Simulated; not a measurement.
TlBr:

```
Tl Br
1.0
     0.00000    3.34204    3.34204
     3.34204    0.00000    3.34204
     3.34204    3.34204    0.00000
Tl Br
1 1
Direct
  0.00000 0.00000 0.00000
  0.50000 0.50000 0.50000
```

The cell comes from a database or a generator and needn't be the stable form of this composition.

* Program: an electronic-structure code
* Task: relaxation of cell and atoms
* Functional: BLYP
* Potentials or basis: all-electron LAPW, scalar-relativistic
* Basis error allowed: 0.001 eV/atom
* k mesh: 7 × 7 × 7
* Occupations: fermi-dirac, width 0.05 eV
* Spin: no spin polarisation

At the start: volume 37.33 Å³/atom.

Task: Where does the relaxation end?

Result: Over 5 steps the energy falls by 28.8 meV/atom and the volume is 42.06 Å³/atom (+12.7 %); space group Fm-3m (No. 225, to 0.05 Å).

The path:
```tsv
step	energy change (eV)	largest force (eV/Å)	volume (Å³)
1	0.0000	0.0000	74.66
2	-0.0470	0.0000	79.81
3	-0.0572	0.0000	83.29
4	-0.0577	0.0000	84.11
5	-0.0577	0.0000	84.11
```

Final structure:
```
Tl Br
1.0
     0.00000    3.47760    3.47760
     3.47760    0.00000    3.47760
     3.47760    3.47760    0.00000
Tl Br
1 1
Cartesian
  0.0000 0.0000 0.0000
  3.4776 3.4776 3.4776
```

Cost: the BLYP cell relaxation behind this (2 atoms in its input) took 23 s on one thread of Arm Neoverse V1, with a peak memory of 0.28 GiB. Command: `dft run input.yaml --threads 1 --pin off --max-ram 3072MiB --backend cpu --events-out ev --progress --plain --runs-dir out`. The host was shared, so the time is rough. The program was a development build.
